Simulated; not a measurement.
SiRu (Pm-3m) under several functionals

Plane-wave DFT with scalar-relativistic PAW potentials. The same structure was relaxed (cell and atoms, symmetry kept) in separate runs at each level. Whether it is the stable form of this composition wasn't checked. No spin polarisation.

**Question.** How do the levels PBE, PBEsol, r2SCAN compare?

**Answer.**
| level | cutoff (eV) | k mesh | V (Å³/atom) | a (Å) | B0 (GPa) |
| --- | --- | --- | --- | --- | --- |
| PBEsol | 420 | 14×14×14 | 12.315 | 2.910 | – |
| r2SCAN | 500 | 14×14×14 | 12.360 | 2.913 | 281 |
| PBE | 420 | 14×14×14 | 12.654 | 2.936 | – |

The usual order of volumes, PBEsol < PBE, holds here (12.315, 12.654 Å³/atom). As a rule PBEsol, built on the gradient expansion of slowly varying densities, lies between LDA and PBE; PBE's stronger gradient term for exchange weakens bonds. r2SCAN lies 2.3 % under PBE in volume.

Timing: 7 of the runs behind this (inputs of 2 atoms) took 3.3 to 14 s of wall time each (median 4 s), on 1 to 2 threads of Arm Neoverse V1 or Intel Xeon Platinum 8488C (Sapphire Rapids), where recorded. Some hosts were shared, and the program was a development build.
